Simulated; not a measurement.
# NiSe (P6_3/mmc): one cell, many starting occupations, part 2 of 3

Aim: start the open shells of NiSe (P6_3/mmc) from different occupation matrices at one fixed cell, and see in which states the SCF ends. Cell and atoms stay fixed.

DFT PBEsol+U (U_eff = 1 eV on Ni d), plane waves, PAW. The steps go on from the part before.

**5. Random orbitals: fully mixed, first filling**

Contents of input.yaml:

```yaml
crystal:
  lattice:
    - [3.66130116, 0.0, 0.0]
    - [-1.83065058, 3.17077982, 0.0]
    - [0.0, 0.0, 5.35620095]
  atoms:
    - { symbol: Ni, position: [0.0, 0.0, 0.0], spin: 2.0 }
    - { symbol: Ni, position: [0.0, 0.0, 0.5], spin: -2.0 }
    - { symbol: Se, position: [0.3333333333, 0.6666666667, 0.25] }
    - { symbol: Se, position: [0.6666666667, 0.3333333333, 0.75] }
basis:
  ecutwfc: 420
  ecutrho_ratio: 4
kpoints:
  mp_grid: { grid: [6, 6, 4] }
hamiltonian:
  xc: pbesol
  hubbard:
    sites:
      - { site: 0, l: d, u_eff: 1.0, starting_ns: [{ spin: up, occupation_matrix: s0up }, { spin: down, occupation_matrix: s0down }] }
      - { site: 1, l: d, u_eff: 1.0, starting_ns: [{ spin: up, occupation_matrix: s1up }, { spin: down, occupation_matrix: s1down }] }
    occupation_matrices:
      s0up:
        matrix:
          - [0.97, 0.0, 0.0, 0.0, 0.0]
          - [0.0, 0.97, 0.0, 0.0, 0.0]
          - [0.0, 0.0, 0.97, 0.0, 0.0]
          - [0.0, 0.0, 0.0, 0.97, 0.0]
          - [0.0, 0.0, 0.0, 0.0, 0.97]
      s0down:
        matrix:
          - [0.39202, 0.04799, 0.39942, -0.22976, 0.01982]
          - [0.04799, 0.32242, -0.04453, -0.09816, 0.42652]
          - [0.39942, -0.04453, 0.69378, 0.15671, -0.00614]
          - [-0.22976, -0.09816, 0.15671, 0.85731, 0.08587]
          - [0.01982, 0.42652, -0.00614, 0.08587, 0.68447]
      s1up:
        matrix:
          - [0.39202, 0.04799, 0.39942, -0.22976, 0.01982]
          - [0.04799, 0.32242, -0.04453, -0.09816, 0.42652]
          - [0.39942, -0.04453, 0.69378, 0.15671, -0.00614]
          - [-0.22976, -0.09816, 0.15671, 0.85731, 0.08587]
          - [0.01982, 0.42652, -0.00614, 0.08587, 0.68447]
      s1down:
        matrix:
          - [0.97, 0.0, 0.0, 0.0, 0.0]
          - [0.0, 0.97, 0.0, 0.0, 0.0]
          - [0.0, 0.0, 0.97, 0.0, 0.0]
          - [0.0, 0.0, 0.0, 0.97, 0.0]
          - [0.0, 0.0, 0.0, 0.0, 0.97]
    ns_hold: { iters: 12 }
scf:
  occupations: { method: gaussian, width: 0.05 }
  lower_state_search: "off"
  max_iter: 150
output:
  forces: true
  stress: true
  eigenvalues: true
  populations: true
  hubbard: { sites: [{ site: 0, l: d }, { site: 1, l: d }] }
  write_density: true
  write_potential: true
  elf: true
  volumetric_format: npy
magnetization:
  spin_polarized: true
```

The typed matrices put 0.97 on the chosen orbitals and 0.02 on the others, and are held for 12 cycles.

Run with:

```sh
$ dft run input.yaml --threads 2 --pin off --max-ram 3072MiB --backend cpu --events-out ev --progress --plain --runs-dir out
```

What it wrote, cut to the lines that bear on the results:

```text
Warning: crystal.symmetry: narrowed to the stabiliser of the occupation matrices — unitary ops 12 → 2, anti-unitary 12 → 0; lowered by the specified shells (site 0, l: d), (site 1, l: d); largest admitted image defect 4.4e-16, smallest excluded 2.0e-1 — at a splitting's scale: the group [...]
Warning: RAYON_NUM_THREADS=2 ignored (pool sized by the plan → 2); use --threads N
Ni: projections on atomic orbitals take those of the free atom [Ne] 3s2 3p6 3d8 4s2, of charge +0.00 (hamiltonian.pseudopotentials.projection_atoms); the dataset's partial waves leave at most 1.6e-6 of an orbital's norm unspanned inside its sphere
[...]
WARN: hamiltonian.hubbard: on 2 of 4 specified blocks the occupation matrix of this SCF's result fails the test of the specified filling. At site 0 ↓ (sites count from 0 in the list of atoms of the cell that this SCF solves) the least filled combination of the orbitals specified full has [...]
  specified occupation → Ni0 d_3D dn: matrix, ‖Δ‖_F = 1.3472, Tr Δ = -1.3281, displaced = 1.1745, d_λ = 0.9650; orbital distance = 1.9067
  Ni1 d_3D: site group D3d (-3m)
  Ni1 d_3D up     Tr n = 4.2781  λ = 0.702 0.702 0.945 0.965 0.965  [2× xz 0.32 Eg(1.00) | z2 1.00 A1g(1.00) | 2× xy 0.32 Eg(1.00)]
  Ni1 d_3D dn     Tr n = 4.5897  λ = 0.854 0.854 0.951 0.965 0.965  [2× yz 0.29 Eg(1.00) | z2 1.00 A1g(1.00) | 2× x2-y2 0.29 Eg(1.00)]
  specified occupation → Ni1 d_3D up: matrix, ‖Δ‖_F = 1.1073, Tr Δ = -1.3281, displaced = 0.8709, d_λ = 0.9650; orbital distance = 1.1294
  specified occupation → Ni1 d_3D dn: matrix, ‖Δ‖_F = 0.1655, Tr Δ = +0.2603, displaced = 0.1302, d_λ = 0.1655; orbital distance = 0.0000
  Tr n, λ and their labels are of the run-group-symmetrised matrices; stabiliser: 24 of 48 elements of G0×{1,Θ} (closed), max defect 3.5e-5 at τ = 6.2e-4
```

It took 30 s on 2 threads of Arm Neoverse V2, shared host; peak memory 0.68 GiB.

Result: no gap, pressure -6.1 GPa, moments in spheres Ni 0.31, -0.31 μB, largest force component 0.00 eV/Å, 2 symmetry operations imposed. The program reports that the typed filling wasn't kept.

How the shells are filled (orbitals counted by the eigenvalues of the occupation matrices):

```tsv
shell	channel	electrons	over 0.8	0.2 to 0.8	under 0.2
Ni 3d (atom 1)	up	4.59	5	0	0
Ni 3d (atom 1)	down	4.28	3	2	0
Ni 3d (atom 2)	up	4.28	3	2	0
Ni 3d (atom 2)	down	4.59	5	0	0
```

Density in a lattice plane of the grid's cell (edges 3.66 and 5.36 Å, at 0.000 of the third edge), which holds Ni.

Ten even steps from ' ' (0.14 e/Å³) to '@' (60.81 e/Å³):
```
++--..                      ..--
..                              
                                
                                
                                
                                
                                
..                              
++--..                      ..--
@@++..                      ..++
++--..                      ..--
..                              
                                
                                
                                
                                
                                
..                              
++--..                      ..--
@@**..                      ..**
```
Columns run along the first of these edges and rows up along the second, over one cell in 16 and 20 even steps from the bottom left corner. Atoms in the plane (fractional): Ni at (0.00, 0.00), Ni at (0.00, 0.50).

ELF in the same plane.

Ten even steps from ' ' (0.15) to '@' (0.73):
```
##++--..    ..........    ..--++
--::..    ..----==----..    ..::
..      ..--++******++--..      
      ..--++####%%####++--..    
    ..::--**##%%%%%%##**--::..  
      ..--++####%%####++--..    
..      ..--++******++--..      
--::..    ..----==----..    ..::
##++--..    ..........    ..--++
@@##==..                  ..==##
##++--..    ..........    ..--++
--::..    ..----==----..    ..::
..      ..--++******++--..      
      ..--++####%%####++--..    
    ..::--**##%%%%%%##**--::..  
      ..--++####%%####++--..    
..      ..--++******++--..      
--::..    ..----==----..    ..::
##++--..    ..........    ..--++
@@##==::                  ::==##
```
Columns run along the first of these edges and rows up along the second, over one cell in 16 and 20 even steps from the bottom left corner. Atoms in the plane (fractional): Ni at (0.00, 0.00), Ni at (0.00, 0.50).

Both are smooth fields of the valence electrons: close to the nuclei they are not physical.

Spin density (up less down) in a lattice plane of the grid's cell (edges 3.66 and 5.36 Å, at 0.000 of the third edge), which holds Ni.

Values in e/Å³, 12 rows by 8 columns:
```
 0.15  0.09  0.00  0.00  0.00  0.00  0.00  0.09
 0.00  0.00  0.00  0.00  0.00  0.00  0.00  0.00
 0.00  0.00  0.00  0.00  0.00  0.00  0.00  0.00
 0.00  0.00  0.00  0.00  0.00  0.00  0.00  0.00
-0.16 -0.09  0.00  0.00  0.00  0.00  0.00 -0.09
-1.21 -0.20  0.00  0.00  0.00  0.00  0.00 -0.20
-0.16 -0.09  0.00  0.00  0.00  0.00  0.00 -0.09
 0.00  0.00  0.00  0.00  0.00  0.00  0.00  0.00
 0.00  0.00  0.00  0.00  0.00  0.00  0.00  0.00
 0.00  0.00  0.00  0.00  0.00  0.00  0.00  0.00
 0.15  0.09  0.00  0.00  0.00  0.00  0.00  0.09
 1.33  0.20  0.00  0.00  0.00  0.00  0.00  0.20
```
Columns run along the first of these edges and rows up along the second, over one cell in 8 and 12 even steps from the bottom left corner. Atoms in the plane (fractional): Ni at (0.00, 0.00), Ni at (0.00, 0.50).

Outside the cores ELF peaks at 0.79 in the shell around Se, 0.8 Å from Se.

ELF in the plane through atom 1 (Ni) and two of its nearest Se neighbours, 7.2 Å on a side, that atom in the middle and its first bond to the right.

Values, 10 rows by 13 columns:
```
0.64 0.74 0.65 0.19 0.16 0.38 0.61 0.55 0.26 0.18 0.23 0.27 0.21
0.65 0.73 0.59 0.19 0.32 0.76 0.40 0.61 0.68 0.16 0.43 0.42 0.17
0.18 0.25 0.15 0.08 0.27 0.72 0.63 0.72 0.61 0.17 0.31 0.31 0.16
0.18 0.45 0.53 0.35 0.16 0.27 0.38 0.36 0.17 0.34 0.55 0.44 0.20
0.58 0.72 0.48 0.76 0.35 0.24 0.43 0.25 0.35 0.76 0.47 0.69 0.57
0.57 0.69 0.47 0.76 0.35 0.25 0.43 0.24 0.35 0.76 0.48 0.72 0.58
0.20 0.44 0.55 0.34 0.17 0.36 0.38 0.27 0.16 0.35 0.53 0.45 0.18
0.16 0.31 0.31 0.17 0.61 0.72 0.63 0.72 0.27 0.08 0.15 0.25 0.18
0.17 0.42 0.43 0.16 0.68 0.61 0.40 0.76 0.32 0.19 0.59 0.73 0.65
0.21 0.27 0.23 0.18 0.26 0.55 0.61 0.38 0.16 0.19 0.65 0.74 0.64
```
Atoms in the plane (Å from the middle): Se (0.2, 2.5), Se (-2.5, 0.0), Ni (2.7, 2.5), Se (2.5, 0.0), Ni (0.0, 0.0), Se (-0.2, -2.5), Ni (-2.7, -2.5).

**6. Random orbitals: drawn by pairs, first filling**

Changes to input.yaml since step 5:

```diff
@@ -31,14 +31,14 @@
         matrix:
-          - [0.39202, 0.04799, 0.39942, -0.22976, 0.01982]
-          - [0.04799, 0.32242, -0.04453, -0.09816, 0.42652]
-          - [0.39942, -0.04453, 0.69378, 0.15671, -0.00614]
-          - [-0.22976, -0.09816, 0.15671, 0.85731, 0.08587]
-          - [0.01982, 0.42652, -0.00614, 0.08587, 0.68447]
+          - [0.02, 0.0, 0.0, 0.0, 0.0]
+          - [0.0, 0.02, 0.0, 0.0, 0.0]
+          - [0.0, 0.0, 0.97, 0.0, 0.0]
+          - [0.0, 0.0, 0.0, 0.97, 0.0]
+          - [0.0, 0.0, 0.0, 0.0, 0.97]
       s1up:
         matrix:
-          - [0.39202, 0.04799, 0.39942, -0.22976, 0.01982]
-          - [0.04799, 0.32242, -0.04453, -0.09816, 0.42652]
-          - [0.39942, -0.04453, 0.69378, 0.15671, -0.00614]
-          - [-0.22976, -0.09816, 0.15671, 0.85731, 0.08587]
-          - [0.01982, 0.42652, -0.00614, 0.08587, 0.68447]
+          - [0.02, 0.0, 0.0, 0.0, 0.0]
+          - [0.0, 0.02, 0.0, 0.0, 0.0]
+          - [0.0, 0.0, 0.97, 0.0, 0.0]
+          - [0.0, 0.0, 0.0, 0.97, 0.0]
+          - [0.0, 0.0, 0.0, 0.0, 0.97]
       s1down:
@@ -50,3 +50,3 @@
           - [0.0, 0.0, 0.0, 0.0, 0.97]
-    ns_hold: { iters: 12 }
+    ns_hold: until_converged
 scf:
@@ -61,6 +61,2 @@
   hubbard: { sites: [{ site: 0, l: d }, { site: 1, l: d }] }
-  write_density: true
-  write_potential: true
-  elf: true
-  volumetric_format: npy
 magnetization:
```

The typed matrices put 0.97 on the chosen orbitals and 0.02 on the others, and are held until the SCF converges, then released.

Run with:

```sh
$ dft run input.yaml --threads 2 --pin off --max-ram 3072MiB --backend cpu --events-out ev --progress --plain --runs-dir out
```

What it wrote, cut to the lines that bear on the results:

```text
Warning: crystal.symmetry: narrowed to the stabiliser of the occupation matrices — unitary ops 12 → 4, anti-unitary 12 → 4; lowered by the specified shells (site 0, l: d), (site 1, l: d); largest admitted image defect 8.9e-16, smallest excluded 7.1e-1 — at a splitting's scale: the group [...]
Warning: RAYON_NUM_THREADS=2 ignored (pool sized by the plan → 2); use --threads N
Ni: projections on atomic orbitals take those of the free atom [Ne] 3s2 3p6 3d8 4s2, of charge +0.00 (hamiltonian.pseudopotentials.projection_atoms); the dataset's partial waves leave at most 1.6e-6 of an orbital's norm unspanned inside its sphere
[...]
WARN: hamiltonian.hubbard: on 2 of 4 specified blocks the occupation matrix of this SCF's result fails the test of the specified filling. At site 0 ↓ (sites count from 0 in the list of atoms of the cell that this SCF solves) the least filled combination of the orbitals specified full has [...]
  specified occupation → Ni0 d_3D dn: matrix, ‖Δ‖_F = 1.2539, Tr Δ = -1.3281, displaced = 1.0554, d_λ = 0.9650; orbital distance = 1.6504
  Ni1 d_3D: site group D3d (-3m)
  Ni1 d_3D up     Tr n = 4.2781  λ = 0.702 0.702 0.945 0.965 0.965  [2× xz 0.32 Eg(1.00) | z2 1.00 A1g(1.00) | 2× xy 0.32 Eg(1.00)]
  Ni1 d_3D dn     Tr n = 4.5897  λ = 0.854 0.854 0.951 0.965 0.965  [2× yz 0.29 Eg(1.00) | z2 1.00 A1g(1.00) | 2× x2-y2 0.29 Eg(1.00)]
  specified occupation → Ni1 d_3D up: matrix, ‖Δ‖_F = 1.2539, Tr Δ = -1.3281, displaced = 1.0554, d_λ = 0.9650; orbital distance = 1.6504
  specified occupation → Ni1 d_3D dn: matrix, ‖Δ‖_F = 0.1655, Tr Δ = +0.2603, displaced = 0.1302, d_λ = 0.1655; orbital distance = 0.0000
  Tr n, λ and their labels are of the run-group-symmetrised matrices; stabiliser: 24 of 48 elements of G0×{1,Θ} (closed), max defect 8.4e-6 at τ = 3.4e-4
```

Run time: 25 s. Hardware: 2 threads of Arm Neoverse V2, shared host; peak memory 0.56 GiB.

End state: no gap, pressure -6.1 GPa, moments in spheres Ni 0.31, -0.31 μB, largest force component 0.00 eV/Å, 4 symmetry operations imposed. The program reports that the typed filling wasn't kept.

The shells' filling, with natural orbitals sorted by occupation:

```tsv
shell	channel	electrons	over 0.8	0.2 to 0.8	under 0.2
Ni 3d (atom 1)	up	4.59	5	0	0
Ni 3d (atom 1)	down	4.28	3	2	0
Ni 3d (atom 2)	up	4.28	3	2	0
Ni 3d (atom 2)	down	4.59	5	0	0
```

[end of part 2 of 3]
